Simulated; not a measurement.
## CdI2: the effect of functional

CdI2:

```
I Cd
1.0
     4.27211    0.00000    0.00000
    -2.13605    3.69975    0.00000
     0.00000    0.00000    6.90443
I Cd
2 1
Direct
  0.66667 0.33333 0.75080
  0.33333 0.66667 0.24920
  0.00000 0.00000 0.00000
```

The cell isn't the ideal one: volume scaled by 1.02.

Alike in all runs:

- Program: an electronic-structure code
- Task: single point
- Potentials or basis: built-in PAW
- k mesh: 7 × 7 × 4
- Occupations: fermi-dirac, width 0.05 eV
- Spin: no spin polarisation

| functional | cutoff | gap on the mesh (eV) | pressure (GPa) | largest force (eV/Å) |
| --- | --- | --- | --- | --- |
| LDA | 420 eV (not typed: the program's choice for these potentials) | 2.15 | -2.4 | 0.32 |
| PBE | 420 eV (not typed: the program's choice for these potentials) | 2.40 | 1.1 | 0.01 |
| PBEsol | 420 eV (not typed: the program's choice for these potentials) | 2.31 | -1.0 | 0.20 |
| r2SCAN | 500 eV (not typed: the program's choice for these potentials) | ? | ? | ? |

What does the run with functional r2SCAN give?

gap on the mesh 2.84 eV; pressure 0.4 GPa; largest force 0.06 eV/Å.

Caveats: odd divisions of the mesh miss points on the zone boundary, where band edges often lie, so the gap on the mesh can be too wide; spin-orbit coupling is left out, which moves the levels of the heavy elements; the PAW data sets come from PBE, with cores solved anew for the run's functional, which leaves a small shift of forces and pressure (some runs); this functional lacks dispersion, which binds the layers, so the pressure and a relaxed spacing across them are unreliable (some runs).

A k mesh can miss the band edges.

Wall times with 3 atoms in the input: PBE single point, 3.5 s; PBEsol single point, 4.4 s; LDA single point, 4.7 s; r2SCAN single point, 7.5 s. They ran on 2 threads of Intel Xeon at 2.7 GHz. Launch command: `dft run input.yaml --threads 2 --pin off --max-ram 5632MiB --backend cpu --events-out ev --progress --plain --runs-dir out`. This isn't a like-for-like benchmark. The hosts were shared with other jobs. The program was a development build.
